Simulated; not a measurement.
# Notes on KCrO₂

```xyz
8
Lattice="0.0000 1.7728 12.0316 -1.5353 -0.8864 12.0316 1.5353 -0.8864 12.0316" Properties=species:S:1:pos:R:3 pbc="T T T"
K     0.0000    0.0000    0.0000
K     0.0000    0.0000   18.0475
O     0.0000    0.0000    4.0444
O     0.0000    0.0000   22.0919
O     0.0000    0.0000   14.0030
O     0.0000    0.0000   32.0505
Cr    0.0000    0.0000    9.0237
Cr    0.0000    0.0000   27.0712
```

The numbers come from plane-wave PAW DFT: PBE, with U_eff = 5.6 eV on Cr d (atomic projectors), collinear spin, 420 eV, 7×7×7 Γ-centred k points, fermi-dirac occupations (width 0.1 eV). Nothing was relaxed.

Magnetic state (reached from a saved solution, and it need not be the lowest): Cr7 up, Cr8 down.

Problem. What do density and ELF say about some of the short contacts?

Solution. O–Cr at 2.05 Å: least valence density 0.53 e/Å³ and ELF 0.14 there. K–O at 2.65 Å: least valence density 0.15 e/Å³ and ELF 0.05 there, a closed-shell (ionic or weak) contact. K–K at 3.07 Å: least valence density 0.06 e/Å³ and ELF 0.01 there, a closed-shell (ionic or weak) contact. These are pseudo-fields; inside the PAW spheres they differ from the all-electron ones.

Problem. How large are the moments?

Solution. Cr7 +3.06, Cr8 -3.06 μB of spin moment in Bader basins; net size 0.00 μB a cell.

Problem. Give the Bader charges.

Solution. Bader charges in e: K +0.80, Cr +1.74, O -1.27. In the mean Cr gives up most and O takes most.

Problem. Metal or insulator? Give the gap.

Solution. The gap is 2.65 eV, indirect or between spins (the least direct gap found is 2.80 eV). A semilocal functional usually gives too small a gap.

Problem. Is the cell too large or too small?

Solution. The pressure is 5.6 GPa (compression positive), so with the atoms held at these fractions the cell would first expand. The principal stresses 1.4, 7.7, 7.7 GPa differ, so its shape would change too.

Problem. Which atom feels the largest force, and which way?

Solution. The largest is on O6 (and as large on other atoms): 0.20 eV/Å, components (0.00, 0.00, -0.20). It makes 120° with the line to a nearest neighbour, Cr7 at 2.05 Å.

Problem. Which orbitals make up the band edges?

Solution. Within 0.7 eV of the edges, the states project mainly on O p (61 %) and Cr d (34 %) below the gap and on Cr d (60 %) and O p (29 %) above it.

Origin: a database entry at a rescaled volume.

The run behind this (8 atoms in its input) took 3.5 min (wall time) on one thread (processor not recorded). The program was a development build.
